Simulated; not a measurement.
ScCd:

```xyz
2
Lattice="3.5263 0.0000 0.0000 0.0000 3.5263 0.0000 0.0000 0.0000 3.5263" Properties=species:S:1:pos:R:3 pbc="T T T"
Cd    0.0000    0.0000    0.0000
Sc    1.7631    1.7631    1.7631
```

The cell comes from a database or a generator and needn't be the stable form of this composition.

* Program: an electronic-structure code
* Task: relaxation of cell and atoms
* Functional: PBE
* Dispersion: D3(BJ)
* Potentials or basis: built-in PAW
* Cutoff: 420 eV (not typed: the program's choice for these potentials)
* k mesh: 8 × 8 × 8
* Occupations: fermi-dirac, width 0.05 eV
* Spin: no spin polarisation

At the start: volume 21.92 Å³/atom.

Task: How do energy, volume and symmetry change on relaxing?

Result: It ends after 5 steps and the volume is 21.22 Å³/atom (-3.2 %); space group Pm-3m (No. 221, to 0.05 Å).

Step by step:
| step | energy change (eV) | largest force (eV/Å) | volume (Å³) |
| --- | --- | --- | --- |
| 1 | 0.0000 | 0.0000 | 43.85 |
| 2 | -0.0077 | 0.0000 | 41.68 |
| 3 | -0.0107 | 0.0000 | 42.48 |
| 4 | -0.0107 | 0.0000 | 42.44 |
| 5 | -0.0103 | 0.0000 | 42.44 |

Final structure:
```
Cd Sc
1.0
     3.48802    0.00000    0.00000
     0.00000    3.48802    0.00000
     0.00000    0.00000    3.48802
Cd Sc
1 1
Direct
  0.00000 0.00000 0.00000
  0.50000 0.50000 0.50000
```

Caveat: the plane-wave basis is chosen anew once the cell has moved, so the energies of steps on either side of that aren't comparable; pairwise dispersion overbinds metals, which lowers pressure and volume.

The PBE+D3(BJ) cell relaxation behind this (2 atoms in its input) took 4 s on 2 threads of Arm Neoverse V2, with a peak memory of 0.33 GiB. Command: `dft run input.yaml --threads 2 --pin off --max-ram 5632MiB --backend cpu --events-out ev --progress --plain --runs-dir out`. The host was shared, and the program was a development build.
